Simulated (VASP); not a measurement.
The system is RbB6H6.

```
CELL_PARAMETERS angstrom
0.00000 5.42500 5.42500
5.42500 0.00000 5.42500
5.42500 5.42500 0.00000
ATOMIC_POSITIONS crystal
Rb 0.25000 0.25000 0.25000
Rb 0.75000 0.75000 0.75000
B 0.21431 0.94894 0.05106
B 0.94894 0.21431 0.78569
B 0.78569 0.05106 0.94894
B 0.05106 0.78569 0.21431
B 0.05106 0.21431 0.94894
B 0.78569 0.94894 0.21431
B 0.94894 0.78569 0.05106
B 0.21431 0.05106 0.78569
B 0.94894 0.05106 0.21431
B 0.21431 0.78569 0.94894
B 0.05106 0.94894 0.78569
B 0.78569 0.21431 0.05106
H 0.36650 0.91109 0.08891
H 0.91109 0.36650 0.63350
H 0.63350 0.08891 0.91109
H 0.08891 0.63350 0.36650
H 0.08891 0.36650 0.91109
H 0.63350 0.91109 0.36650
H 0.91109 0.63350 0.08891
H 0.36650 0.08891 0.63350
H 0.91109 0.08891 0.36650
H 0.36650 0.63350 0.91109
H 0.08891 0.91109 0.63350
H 0.63350 0.36650 0.08891
```

The cell isn't the ideal one: ions relaxed at fixed cell.

Base run:

```yaml
Program: VASP 6.6.1
Functional: PBE
Potentials_or_basis: VASP PAW PBE potentials, release 64 (Rb_sv, B, H)
Cutoff: 520 eV
k_mesh: 5 × 5 × 5
Occupations: fermi-dirac, width 0.05 eV
Spin: no spin polarisation
```

Its results: band gap on the k mesh 5.57 eV, indirect (least direct gap 5.69 eV); pressure 0.5 GPa; largest force 0.010 eV/Å.

Problem. The run is repeated on the same cell with these changes: functional from PBE to r2SCAN; further incar settings from LREAL = Auto; ALGO = Fast; EDIFF = 1e-06; NBANDS = 52 to LREAL = Auto; ALGO = Normal; EDIFF = 1e-08; NBANDS = 52. What comes out?

Solution. Band gap on the k mesh 6.01 eV, indirect (least direct gap 6.08 eV); pressure -0.5 GPa; largest force 0.109 eV/Å.

Caveats: an odd mesh through Γ misses points on the zone boundary, where band edges often lie; the PAW data sets were made with another functional, which shifts forces and pressure a little (some runs).

Of two timed runs behind this (inputs of 26 atoms), the shorter took 13 min of wall time and the longer 25 min, on one MPI rank of Intel Xeon Platinum 8259CL (Skylake/Cascade Lake). Of these: PBE single point, 13 min. Launch command: `mpirun -np 1 vasp_std > vasp.out`. The hosts were shared, so the times are rough.
